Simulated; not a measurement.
# CuPd under changes of volume

One of the cells (13.961 Å³/atom); the others are scaled copies at fixed shape and fractional positions:

```
Pd Cu
1.0
     1.51733   -2.19697    0.00000
     1.51733    2.19697    0.00000
     0.00000    0.00000    4.18800
Pd Cu
1 1
Direct
  0.50000 0.50000 0.50000
  0.00000 0.00000 0.00000
```

The cell comes from a database or a generator and needn't be the stable form of this composition.

| Quantity | Value |
| --- | --- |
| Program | unnamed code |
| Functional | PBEsol |
| Potentials or basis | built-in PAW |
| Cutoff | 420 eV (not typed: the program's choice for these potentials) |
| k mesh | 11 × 11 × 7 |
| Occupations | fermi-dirac, width 0.05 eV |
| Spin | no spin polarisation |

```csv
volume (Å³/atom),energy over the lowest point (meV/atom),pressure (GPa)
13.123,0.00,1.4
13.402,0.83,-2.3
13.682,7.75,-5.6
13.961,20.02,-8.4
14.240,36.97,-10.9
14.519,58.01,-13.1
14.798,?,?
```

Task: What does the run at 14.798 Å³/atom give?

Result: Energy over the lowest point 82.62 meV/atom; pressure -15.0 GPa.

Worked out: A Birch-Murnaghan fit of order 3 (a polynomial in V^(-2/3)) to the other rows has its minimum at 13.23 Å³/atom with B0 = V·E''(V) = 180 GPa and B' = 5.2 at fixed shape and positions, which overstates the stiffness. It gives 82.65 meV/atom at 14.798 Å³/atom, against the run's 82.62, and -dE/dV = -15.1 GPa, against -15.0.

Energies are extrapolated to zero smearing.

Caveats: the PAW data sets come from PBE, with cores solved anew for the run's functional, which leaves a small shift of forces and pressure.

Time and hardware: 7 timed runs behind this (PBEsol single point; inputs of 2 atoms) took 2.7 to 4 s of wall time each (median 2.9 s), on one thread of Intel Xeon at 2.3 GHz. Launch command: `dft run input.yaml --threads 1 --pin off --max-ram 3584MiB --backend cpu --events-out ev --progress --plain --runs-dir out`. The hosts were shared, so the times are rough. The program was a development build.
